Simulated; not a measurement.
**Equation of state of TlF from a dense series**

```
CELL_PARAMETERS angstrom
-1.88550 1.88550 3.05750
1.88550 -1.88550 3.05750
1.88550 1.88550 -3.05750
ATOMIC_POSITIONS crystal
Tl 0.00000 0.00000 0.00000
F 0.50000 0.50000 0.00000
```

Atom numbers follow the list: Tl1, F2.

Conventional cell: a = 3.771 Å, b = 3.771 Å, c = 6.115 Å, α = 90.00°, β = 90.00°, γ = 90.00°. Around Tl (atom 1) lie 6 F at 2.67 to 3.06 Å. F (atom 2) is surrounded by 6 Tl at 2.67 to 3.06 Å.

The cell is COD entry 1542071, as deposited and not checked against the literature; nothing was relaxed.

No spin–orbit coupling, which matters for the heavy atoms here.

Theory: DFT, LDA, all-electron LAPW, scalar-relativistic.

Numerical set-up: a Γ-centred 10×10×10 k mesh, Fermi–Dirac smearing of 0.02 eV, basis error target 0.25 meV/atom, no spin polarisation.

The cell is scaled evenly. Fractional coordinates are held (clamped ions).

```
V (Å³/atom)  P (GPa)
     20.435     0.24
     20.870    -0.69
     21.305    -1.52
     21.522    -1.89
     21.739    -2.24
     21.957    -2.57
     22.174    -2.87
     22.609    -3.43
```

Fit a third-order Birch–Murnaghan curve to the pressures.

P = (3B0/2)(y^(7/2) − y^(5/2))[1 + (3/4)(B0′ − 4)(y − 1)] with y = (V0/V)^(2/3) fits within 0.01 GPa for V0 = 20.542 Å³/atom, B0 = 45.7 GPa and B0′ = 5.11.

Predict the pressure at the withheld volume, 23.044 Å³/atom.

There y = 0.9262, so the fit gives -3.92 GPa; the run gave -3.92 GPa.

Cost: 9 timed runs behind this (inputs of 2 atoms) needed 21 to 46 s of wall time each (median 39 s), on one thread of Arm Neoverse V2 or Intel Xeon 6975P-C (Granite Rapids). Launch command: `dft run input.yaml --threads 1 --pin off --max-ram 3072MiB --backend cpu --events-out ev --progress --plain --runs-dir out`. The hosts were shared, and the program was a development build.
